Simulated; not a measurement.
Space group Pm-3m (No. 221). a = 4.063 Å, b = 4.063 Å, c = 4.063 Å, α = 90.00°, β = 90.00°, γ = 90.00°
| atom | site | symmetry | x | y | z |
| --- | --- | --- | --- | --- | --- |
| Sc | 1a | m-3m | 0.0000 | 0.0000 | 0.0000 |
| F | 3d | 4/mm.m | 0.0000 | 0.0000 | 0.5000 |

Equation of state of this ScF3 structure (not necessarily the ground state), with shape and atoms relaxed at each volume where symmetry leaves them free. Computed with DFT PBE, scalar-relativistic, plane waves, PAW.

Plane waves to 420 eV, a k mesh through Γ of 6×6×6 on the computed 4-atom cell and Gaussian smearing (0.02 eV); no spin polarisation.

| V (Å³/atom) | E − E(largest V) (meV/atom) | P (GPa) | gap on mesh (eV) |
| --- | --- | --- | --- |
| 14.754 | 45.86 | 15.19 | 6.81 |
| 15.257 | 5.75 | 10.42 | 6.64 |
| 15.760 | -20.39 | 6.37 | 6.47 |
| 16.263 | -34.88 | 2.94 | 6.31 |
| 16.766 | -39.39 | 0.01 | 6.15 |
| 17.269 | -35.42 | -2.47 | 5.99 |
| 17.772 | -24.29 | -4.58 | 5.83 |
| 18.442 | 0.00 | -6.91 | 5.63 |

Fit a third-order Birch–Murnaghan equation to E(V).

V0 = 16.77 Å³/atom, B0 = 90 GPa, B0' = 4.4.

Timing: 8 of the runs behind this (inputs of 4 atoms) took 3.9 to 10 s of wall time each (median 4.3 s), on one thread of Intel Xeon 6975P-C (Granite Rapids), where recorded. Some hosts were shared, so the times are rough. The program was a development build.
